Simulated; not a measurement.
YI3: short molecular dynamics at 800 K

Theory: DFT PBE+D3(BJ), scalar-relativistic, plane waves, PAW. Cutoff 420 eV, shifted (0.5, 0.0, 0.0 steps) 2×1×1 k-points, Fermi–Dirac smearing of 0.069 eV. The mesh is coarse. Spin–orbit coupling is left out, which matters for the heavy elements here. No spin polarisation.

16 atoms, starting at 1.02 times the perfect crystal's volume (space group R-3, the cell as given, not relaxed at this level); Nosé–Hoover thermostat at 800 K, fixed cell; 30 steps of 3 fs. The run is short and not equilibrated.

First frame:

```
Y I
1.0
     7.53598    0.00000    0.00000
     0.00000    4.35090   -7.00609
     0.00000    8.70180    7.00609
Y I
4 12
Direct
  0.00000 0.33254 0.83373
  0.50000 0.83254 0.33373
  0.00000 0.66746 0.16627
  0.50000 0.16746 0.66627
  0.17152 0.66030 0.41093
  0.67152 0.16029 0.91094
  0.65532 0.83345 0.58409
  0.15532 0.33345 0.08409
  0.17316 0.00498 0.75561
  0.67316 0.50497 0.25562
  0.82848 0.33971 0.58906
  0.32848 0.83971 0.08906
  0.34468 0.16655 0.41591
  0.84468 0.66655 0.91591
  0.82685 0.99503 0.24439
  0.32684 0.49503 0.74438
```

| Property | Result |
| --- | --- |
| Mean temperature over the second half | 361 K |
| Mean pressure over the second half (kinetic part included) | 0.6 GPa |
| Mean potential energy above the perfect crystal (as given, at volume ratio 1; besides heat the difference comes from the volume, 2 % larger, and the crystal's own forces of up to 0.16 eV/Å; its own run had another smearing, without effect beside its gap) | 58 meV/atom |
| Drift of the conserved energy over the run | 0.038 meV/atom |
| Mean-square drift of I from first to last step (mean shift of all atoms removed) | 0.05 Å² |
| Mean-square drift of Y from first to last step (mean shift of all atoms removed) | 0.04 Å² |

Pair distribution functions g(r), second half of the run, up to half the cell's height:

```tsv
r (Å)	I-Y
2.65	0.0
2.75	1.2
2.85	3.4
2.95	10.5
3.05	7.1
3.15	4.6
3.25	1.3
3.35	1.0
3.45	0.8
3.55	0.0
3.65	0.0
```

Along the run (potential energy from its first value; pressure with the kinetic part):

```tsv
t (fs)	T (K)	ΔE_pot (meV/atom)	P (GPa)
0.0	800	0.0	0.1
3.0	797	0.3	0.1
6.0	788	1.4	0.1
9.0	773	3.3	0.1
12.0	751	6.0	0.2
15.0	724	9.3	0.2
18.0	691	13.3	0.3
21.0	655	17.8	0.3
24.0	615	22.7	0.4
27.0	573	27.8	0.4
30.0	530	33.1	0.5
33.0	488	38.4	0.6
36.0	448	43.5	0.6
39.0	412	48.1	0.7
42.0	379	52.3	0.7
45.0	352	55.8	0.7
48.0	331	58.7	0.8
51.0	317	60.7	0.8
54.0	309	62.0	0.8
57.0	307	62.6	0.8
60.0	311	62.6	0.7
63.0	320	62.1	0.7
66.0	332	61.2	0.7
69.0	347	60.0	0.7
72.0	363	58.8	0.6
75.0	380	57.6	0.6
78.0	396	56.5	0.5
81.0	411	55.6	0.5
84.0	424	55.1	0.4
87.0	435	54.9	0.4
90.0	444	55.0	0.3
```

Wall time of the runs with 16 atoms in the input: PBE+D3(BJ) single point, 4.1 s; PBE+D3(BJ) dynamics run, 85 s. They ran on 4 threads (processor not recorded). Launch command: `dft run input.yaml --threads 4 --pin off --max-ram 5120MiB --backend cpu --events-out ev --progress --plain --runs-dir out`. Each time covers all that its run computed. The program was a development build.
